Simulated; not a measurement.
## LiPd: frozen-core PAW against all-electron methods

```xyz
2
Lattice="2.7670 0.0000 0.0000 -1.3835 2.3963 0.0000 0.0000 0.0000 4.1490" Properties=species:S:1:pos:R:3 pbc="T T T"
Li    1.3835    0.7988    0.0000
Pd    0.0000    0.0000    2.0745
```

Atom numbers follow the list: Li1, Pd2.

The cell is COD entry 1540314, as deposited and not checked against the literature; nothing was relaxed.

Spin polarisation is left out, and whether a magnetic state lies lower isn't shown here.

Methods: DFT, PBEsol, PAW with the program's default frozen-core files, scalar-relativistic; DFT, PBEsol, all-electron PAW with datasets made for the crystal, scalar-relativistic; DFT, PBEsol, all-electron LAPW, scalar-relativistic.

For PAW: a Γ-centred 14×14×8 k mesh, Fermi–Dirac smearing of 0.05 eV, cutoff 420 eV, no spin polarisation; the PAW files were made with PBE, and the program remakes their frozen cores for this functional. The crystal-made all-electron datasets (AE datasets) take a cutoff of 260 eV at this cell. LAPW targets a basis error of 0.25 meV/atom. The runs share mesh, smearing and spin set-up. Plane-wave (PAW) pressures include the program's estimate of the Pulay term.

Stress and pressure are positive in compression.

No spin–orbit coupling: at heavy atoms the gradients can be off by tens of per cent for that reason.

In a metal, gradients converge slowly with the k mesh: the values move by tens of per cent from one mesh to another, at times in sign, so only the comparison on one mesh counts.

```csv
quantity,PAW,AE datasets,LAPW
pressure (GPa),-1.89,-1.92,-1.92
stress xx (GPa),-2.48,-2.52,-2.52
stress zz (GPa),-0.70,-0.72,-0.72
field gradient Vzz at Pd2 (10²¹ V/m²),?,?,–
```

Question: What belongs in the row "field gradient Vzz at Pd2 (10²¹ V/m²)", column "PAW"?

Answer: 9.62.

Question: What belongs in the row "field gradient Vzz at Pd2 (10²¹ V/m²)", column "AE datasets"?

Answer: 9.29.

Timing: 3 timed runs behind this (inputs of 2 atoms) needed 17 to 53 s of wall time each, on one thread of Arm Neoverse V1. Launch command: `dft run input.yaml --threads 1 --pin off --max-ram 3072MiB --backend cpu --events-out ev --progress --plain --runs-dir out`. The hosts were shared, so the times are rough. The program was a development build.
